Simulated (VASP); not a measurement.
# Ge2Mo (I4/mmm) in VASP: a series of runs, part 2 of 2

VASP 6.6.1. Earlier steps stand in the parts before.

### Step 3. Single point, PBE (cell and atoms relaxed tightly for response)

Contents of INCAR:

```
PREC = Accurate
ENCUT = 520
EDIFF = 1E-7
ISMEAR = -1
SIGMA = 0.15
LREAL = False
LASPH = True
NELM = 80
ALGO = Fast
ISIF = 2
LWAVE = False
LCHARG = False
GGA = PE
NBANDS = 28
```

Contents of KPOINTS:

```
regular mesh
0
Gamma
  18 18 18
```

Contents of POSCAR:

```
Ge2Mo
1.0
   -1.6676130236      1.6676130236      4.1534609719
    1.6676130236     -1.6676130236      4.1534609719
    1.6676130236      1.6676130236     -4.1534609719
Ge Mo
2 1
Direct
    0.6618282035      0.6618282035      0.0000000000
    0.3381717965      0.3381717965      0.0000000000
    0.0000000000      0.0000000000      0.0000000000
```

Potentials or basis: VASP PAW PBE potentials, release 64 (Ge_d, Mo_sv).

Run with:

```console
cat potpaw_PBE.64/Ge_d/POTCAR potpaw_PBE.64/Mo_sv/POTCAR > POTCAR
mpirun -np 1 vasp_std > vasp.out
```

OUTCAR:

```text
PREC = Accurate
   ENCUT = 520
   EDIFF = 1E-7
   ISMEAR = -1
   LREAL = False
   LASPH = True
   NELM = 80
   ISIF = 2
   GGA = PE

 ion  position               nearest neighbor table
   1  0.662  0.662  0.000-   2 2.69   3 2.71   3 2.71   3 2.71   3 2.71   2 2.78   2 2.78   2 2.78
                             2 2.78   3 2.81
   2  0.338  0.338  0.000-   1 2.69   3 2.71   3 2.71   3 2.71   3 2.71   1 2.78   1 2.78   1 2.78
                             1 2.78   3 2.81
   3  0.000  0.000  0.000-   1 2.71   1 2.71   1 2.71   2 2.71   1 2.71   2 2.71   2 2.71   2 2.71
                             1 2.81   2 2.81

  LATTYP: Found a body centered tetragonal cell.
 ALAT       =     3.3352260472
 C/A-ratio  =     2.4906623498

  Lattice vectors:

 A1 = (  -1.6676130236,   1.6676130236,   4.1534609719)
 A2 = (   1.6676130236,  -1.6676130236,   4.1534609719)
 A3 = (   1.6676130236,   1.6676130236,  -4.1534609719)

Analysis of symmetry for initial positions (statically):
=====================================================================
 Subroutine PRICEL returns:
 Original cell was already a primitive cell.

 Routine SETGRP: Setting up the symmetry group for a
 body centered tetragonal supercell.
[... 169 lines left out ...]

 E-fermi :  10.1663     XC(G=0): -12.7310

 val. band max:       10.1587703506   @ k =   0.3333   0.2778   0.0556
 cond. band min:      10.1665002447   @ k =   0.3889   0.2222   0.0556
 fundamental gap:      0.0077298941
 Fermi energy:        10.1663470608

 k-point     1 :       0.0000    0.0000    0.0000
  band No.  band energies     occupation
      1     -50.7074      2.00000
      2     -24.8184      2.00000
      3     -24.7780      2.00000
      4     -24.7780      2.00000
      5     -14.4988      2.00000
      6     -14.4972      2.00000
[... 733 lines left out ...]
     27      16.1500      0.00000
     28      19.5503      0.00000

 [... further k-points ...]

------------------------ aborting loop because EDIFF is reached ----------------------------------------

  FORCE on cell =-STRESS in cart. coord.  units (eV):
  Direction    XX          YY          ZZ          XY          YZ          ZX
  --------------------------------------------------------------------------------------
  -------------------------------------------------------------------------------------
  Total        0.0683527      0.0683527      0.0744819      0.0000000      0.0000000      0.0000000
  in kB        2.3703112      2.3703112      2.5828602      0.0000000      0.0000000      0.0000000
  external PRESSURE =       2.4411609 kB  Pullay stress =       0.0000000 kB

 VOLUME and BASIS-vectors are now :
 -----------------------------------------------------------------------------
  energy-cutoff  :      520.00
  volume of cell :       46.20
      direct lattice vectors                 reciprocal lattice vectors
    -1.667613024  1.667613024  4.153460972     0.000000000  0.299829752  0.120381533
     1.667613024 -1.667613024  4.153460972     0.299829752  0.000000000  0.120381533
     1.667613024  1.667613024 -4.153460972     0.299829752  0.299829752  0.000000000

 POSITION                                       TOTAL-FORCE (eV/Angst)
 -----------------------------------------------------------------------------------
      0.00000      0.00000      5.49776        -0.000000     -0.000000      0.005089
      0.00000      0.00000      2.80917         0.000000      0.000000     -0.005089
      0.00000      0.00000      0.00000        -0.000000     -0.000000      0.000000
 -----------------------------------------------------------------------------------
    total drift:                                0.000000     -0.000000      0.000000

  FREE ENERGIE OF THE ION-ELECTRON SYSTEM (eV)
  ---------------------------------------------------
  free  energy   TOTEN  =       -20.4072910982 eV

  energy  without entropy=      -20.3449963373  energy(sigma->0) =      -20.37614372
```

OSZICAR:

```text
N       E                     dE             d eps       ncg     rms          rms(c)
DAV:   1     0.368292619951E+03    0.36829E+03   -0.20921E+04 34216   0.397E+03
DAV:   2     0.254732081268E+02   -0.34282E+03   -0.33270E+03 26996   0.729E+02
DAV:   3    -0.196211828551E+02   -0.45094E+02   -0.44125E+02 30012   0.174E+02
DAV:   4    -0.212119294146E+02   -0.15907E+01   -0.15792E+01 31584   0.346E+01
DAV:   5    -0.212383369448E+02   -0.26408E-01   -0.26395E-01 29848   0.500E+00    0.148E+01
RMM:   6    -0.206175466058E+02    0.62079E+00   -0.26246E+00 33799   0.794E+00    0.339E+00
RMM:   7    -0.204358842548E+02    0.18166E+00   -0.26465E-01 35301   0.409E+00    0.280E+00
RMM:   8    -0.204083281961E+02    0.27556E-01   -0.66457E-02 35029   0.177E+00    0.408E-01
RMM:   9    -0.204073666353E+02    0.96156E-03   -0.11129E-02 36908   0.105E+00    0.260E-01
RMM:  10    -0.204072549932E+02    0.11164E-03   -0.20906E-03 36084   0.373E-01    0.639E-02
RMM:  11    -0.204072867411E+02   -0.31748E-04   -0.28571E-04 39672   0.140E-01    0.211E-02
RMM:  12    -0.204072897947E+02   -0.30536E-05   -0.67175E-05 37910   0.659E-02    0.650E-03
RMM:  13    -0.204072907525E+02   -0.95774E-06   -0.15941E-05 37405   0.398E-02    0.531E-03
RMM:  14    -0.204072909995E+02   -0.24702E-06   -0.50699E-06 36744   0.162E-02    0.146E-03
RMM:  15    -0.204072910982E+02   -0.98715E-07   -0.73877E-07 29798   0.709E-03
   1 F= -.20407291E+02 E0= -.20376144E+02  d E =-.622948E-01
```

stdout:

```text
POSCAR found type information on POSCAR GeMo
[... 17 lines left out ...]
 num prob  num prob  num prob  num prob  num prob  num prob  num prob  num prob  num prob  num prob  num prob  num prob  num prob  num prob  num prob  num prob  num prob  num prob  num prob  num prob  num prob  num prob  num prob WARNING in EDDRMM: call to ZHEGV failed, returncode =   8  4     20
 num prob  num prob  num prob  num prob  num prob RMM:  15    -0.204072910982E+02   -0.98715E-07   -0.73877E-07 29798   0.709E-03
```

Run time: 9.9 min. Hardware: 1 thread of Intel Xeon Platinum 8488C (Sapphire Rapids), shared host; peak memory 0.64 GiB.

What came out:

| Quantity | Value |
| --- | --- |
| Free energy | -20.4073 eV |
| Pressure | 0.2 GPa |
| Largest force | 0.005 eV/Å |
| Band gap on the k mesh | none (metal or under the smearing width) |

Forces in eV/Å, atoms in the order of the input:
```
Ge   0.000  0.000  0.005
Ge   0.000  0.000 -0.005
Mo   0.000  0.000  0.000
```
